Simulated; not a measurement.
Runs of the program on BeSe. It takes space group F-43m (No. 216, cubic). Conventional cell: a = 5.070 Å, b = 5.070 Å, c = 5.070 Å, α = 90.00°, β = 90.00°, γ = 90.00°. Around Se (site symmetry -43m) lie 4 Be at 2.20 Å. Around Be (site symmetry -43m) lie 4 Se at 2.20 Å.

| task | level | spin | cell | k mesh | points for each segment of the path | gap on the mesh (eV) | pressure (GPa) | relaxed volume (Å³/atom) |
| --- | --- | --- | --- | --- | --- | --- | --- | --- |
| band structure | PBEsol0 | off | as given | 5 × 5 × 5 | 4 | 4.24 | 2.5 | - |
| single point | PBE0 | SOC, no magnetisation | as given | 4 × 4 × 4 | - | 3.92 | 4.5 | - |
| single point | HSE06 | SOC, no magnetisation | as given | 4 × 4 × 4 | - | (b) | 4.5 | - |
| relaxation of cell and atoms | PBEsol0 | off | relaxed | 5 × 5 × 5 | - | 4.30 | 0.0 | 16.75 |
| relaxation of cell and atoms | PBE0 | off | relaxed | 5 × 5 × 5 | - | 4.43 | 0.0 | 17.07 |
| relaxation of cell and atoms | HSE06 | off | relaxed | 5 × 5 × 5 | - | (d) | 0.0 | 17.07 |
| band structure | HSE06 | off | as given | 5 × 5 × 5 | 4 | 3.65 | (c) | - |
| relaxation of cell and atoms | B3LYP | off | relaxed | 5 × 5 × 5 | - | (a) | 0.0 | 17.61 |

Alike in all rows: potentials or basis built-in PAW; cutoff (eV) 420; smearing fermi-dirac 0.05 eV; the mesh is coarse, so values aren't converged.

**Question.** Estimate the missing entries.

**Answer.** (a) 4.42; (b) 3.22; (c) 4.1; (d) 3.74.

Caveats: all runs use coarse meshes; the PAW data sets come from PBE, with cores solved anew for the run's functional, which leaves a small shift of forces and pressure; the thresholds are loose for stress (some runs); odd divisions of the mesh miss points on the zone boundary, where band edges often lie, so the gap on the mesh can be too wide (some runs); the plane-wave basis is chosen anew once the cell has moved, so the energies of steps on either side of that aren't comparable (some runs); the k mesh misses the band edges, so the gap on the mesh is wider than the one along the path (some runs).

A k mesh can miss the band edges, and rows without SOC leave out spin-orbit coupling on Se.

Timing: 8 timed runs behind this (inputs of 2 atoms) needed 22 to 35 s of wall time each (median 27 s), on 2 threads of AMD EPYC 7R13 (Zen 3) or Arm Neoverse V2, plus one NVIDIA H100 GPU for 7 of the runs. Of these: PBE0 single point with spin-orbit coupling, 22 s on one NVIDIA H100 GPU, with 2 threads; HSE06 band structure, 24 s on one NVIDIA H100 GPU, with 2 threads; HSE06 cell relaxation, 29 s on 2 threads; B3LYP cell relaxation, 35 s on one NVIDIA H100 GPU, with 2 threads. The times give a sense of scale, and aren't a controlled comparison. The hosts were shared with other jobs. The program was a development build.
